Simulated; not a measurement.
# CaCd: uniaxial strain along a

One table from this session's results is given with a row withheld; the runs are named, their logs left out.

Computed with an electronic-structure code (DFT r2SCAN, scalar-relativistic, plane waves, PAW, unless a step's input says otherwise).

2 further runs of the same task are left out: 2 set aside as unsound or not needed.

## Starting point

It takes space group Pm-3m (No. 221, cubic). Conventional cell: a = 3.816 Å, b = 3.816 Å, c = 3.816 Å, α = 90.00°, β = 90.00°, γ = 90.00°. Around Ca (site symmetry m-3m) lie 8 Cd at 3.31 Å. Cd (site symmetry m-3m) has 8 Ca at 3.31 Å as nearest neighbours.

Coordinates:

```
Ca Cd
1.0
     3.81636    0.00000    0.00000
     0.00000    3.81636    0.00000
     0.00000    0.00000    3.81636
Ca Cd
1 1
Direct
  0.00000 0.00000 0.00000
  0.50000 0.50000 0.50000
```

It goes back to an entry of the Materials Project, which need not be the stable form.

It is the result of an earlier relaxation at this level (volume 27.79 Å³/atom; gap on the mesh: none (metal)).

The unstrained cell comes from an earlier run at this level (2 atoms, E(σ→0) -10090.6027 eV, gap none (metal)).

The first run:

input.yaml

```yaml
crystal:
  lattice:
    - [3.7400300254, 0.0, 0.0]
    - [0.0, 3.8354389546, 0.0]
    - [0.0, 0.0, 3.8354389546]
  atoms:
    - { symbol: Ca, position: [0.0, 0.0, 0.0] }
    - { symbol: Cd, position: [0.5, 0.5, 0.5] }
basis:
  ecutwfc: 500
kpoints:
  mp_grid: { grid: [12, 12, 12] }
hamiltonian:
  xc: r2scan
scf:
  occupations: { method: gaussian, width: 0.1 }
output:
  forces: true
  stress: true
  eigenvalues: true
relax:
  adjacent_minimum: "off"
  f_tol: 0.008
  max_steps: 40
  cell: { stress_tol: 0.05, fix: [a, angles] }
```

Among the steps run: At -2.0 %; The cell strained by +2.0 %; The cell strained by -4.0 %; At +4.0 %; The cell strained by -6.0 %; Strain +6.0 %.

One of the session's tables, all rows but one given; the rest of the session is left out.

Lengths are those of the vectors of the cell that was run; stresses in GPa:

| strain (%) | ΔE (meV/atom) | a (Å) | b (Å) | c (Å) |
| --- | --- | --- | --- | --- |
| -6.0 | 12.4 | 3.587 | 3.894 | 3.894 |
| -4.0 | 4.7 | 3.664 | 3.870 | 3.870 |
| -2.0 | 1.0 | 3.740 | 3.846 | 3.846 |
| +0.0 | 0.0 | 3.816 | 3.816 | 3.816 |
| +2.0 | ? | ? | ? | ? |
| +4.0 | 2.7 | 3.969 | 3.762 | 3.762 |
| +6.0 | 6.9 | 4.045 | 3.736 | 3.736 |

Q: Estimate the row for strain (%) = +2.0 from the others.

Worked estimate for «ΔE (meV/atom)». A straight line through the neighbours (0.0, 0.0) and (4.0, 2.7) gives 0.0 + (2.7 − 0.0) × (2.0 − 0.0) / (4.0 − 0.0) = 1.4; a parabola fitted to 4 rows on both sides gives 0.5.

The run gave: ΔE (meV/atom): 0.6; a (Å): 3.893; b (Å): 3.789; c (Å): 3.789. In «ΔE (meV/atom)» the line misses by +0.8 and the parabola by -0.1.

ΔE is over the unstrained cell. Stress in GPa, positive in compression, on the Cartesian axes of the input. 

Wall times with 2 atoms in the input: r2SCAN single point, 13 s; r2SCAN cell relaxation (7 runs), 36 to 70 s each. They ran on one thread (processor not recorded). Each time covers all that its run computed. The program was a development build.
